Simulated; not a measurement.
HgS:

```
CELL_PARAMETERS angstrom
0.00000 3.15178 3.15178
3.15178 0.00000 3.15178
3.15178 3.15178 0.00000
ATOMIC_POSITIONS crystal
Hg 0.00000 0.00000 0.00000
S 0.75000 0.75000 0.75000
```

Measurements of this composition are mostly on another form, of space group No. 152.

The cell isn't the ideal one: volume scaled by 1.25.

- Program: an electronic-structure code
- Task: relaxation of cell and atoms
- Functional: rPW86-PBE
- Dispersion: rVV10
- Potentials or basis: built-in PAW earlier set
- Cutoff: 1000 eV
- Density cutoff: 5000 eV
- k mesh: 8 × 8 × 8
- Occupations: methfessel-paxton, width 0.1 eV
- Spin: no spin polarisation

At the start: volume 31.31 Å³/atom.

Question: Where does the relaxation end?

Answer: It ends after 5 steps and the volume is 27.17 Å³/atom (-13.2 %); space group F-43m (No. 216, to 0.05 Å).

Step by step:
| step | energy change (eV) | largest force (eV/Å) | volume (Å³) |
| --- | --- | --- | --- |
| 1 | 0.0000 | 0.0000 | 62.62 |
| 2 | -0.1546 | 0.0000 | 54.01 |
| 3 | -0.1549 | 0.0000 | 54.44 |
| 4 | -0.1550 | 0.0000 | 54.34 |
| 5 | -0.1546 | 0.0000 | 54.34 |

Final structure:
```yaml
crystal:
  lattice:
    - [0.00000, 3.00622, 3.00622]
    - [3.00622, 0.00000, 3.00622]
    - [3.00622, 3.00622, 0.00000]
  atoms:
    - { symbol: Hg, position: [0.00000, 0.00000, 0.00000] }
    - { symbol: S, position: [0.75000, 0.75000, 0.75000] }
```

Caveat: the plane-wave basis is chosen anew once the cell has moved, so the energies of steps on either side of that aren't comparable; the PAW data sets come from PBE, with cores solved anew for the run's functional, which leaves a small shift of forces and pressure.

Time and hardware: the run behind this (2 atoms in its input) took 42 s of wall time on one thread of Arm Neoverse V2, with a peak memory of 0.57 GiB. Launch command: `dft run input.yaml --threads 1 --pin off --max-ram 2560MiB --backend cpu --events-out ev --progress --plain --runs-dir out`. The host was shared, so the time is rough. The program was a development build.
